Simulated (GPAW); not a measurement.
YSb:

```
Sb Y
1.0
     0.00000    3.09500    3.09500
     3.09500    0.00000    3.09500
     3.09500    3.09500    0.00000
Sb Y
1 1
Direct
  0.00000 0.00000 0.00000
  0.50000 0.50000 0.50000
```

Base run:

```yaml
Program: GPAW 26.7.0
Functional: LDA
Potentials_or_basis: the program's PAW data sets (release 1.2.1) made for this functional
Cutoff: 600 eV
Basis: pw
k_mesh: 8 × 8 × 8
Occupations: fermi-dirac, width 0.05 eV
Spin: no spin polarisation
```

Its results: pressure -4.1 GPa.

Task: After a change of settings the same cell gave: pressure 0.5 GPa. Which change was it?
A. cutoff from 600 eV to 450 eV; k mesh from 8 × 8 × 8 to 6 × 6 × 6
B. occupations from fermi-dirac, width 0.05 eV to gaussian, width 0.1 eV
C. functional from LDA to r2SCAN; potentials or basis from the program's PAW data sets (release 1.2.1) made for this functional to GPAW PAW data sets (gpaw-data 1.2.1)

Result: C.

Caveats: the PAW data sets were made with another functional, which shifts forces and pressure a little (some runs).

Not every run made on this cell is shown here.

Wall time of the runs with 2 atoms in the input: LDA single point (3 runs), 12 to 22 s each; LDA band structure, 66 s; r2SCAN band structure, 2.3 min. They ran on one thread of various Arm Neoverse and Intel Xeon processors. The times give a sense of scale, and aren't a controlled comparison. The hosts were shared, so the times are rough.
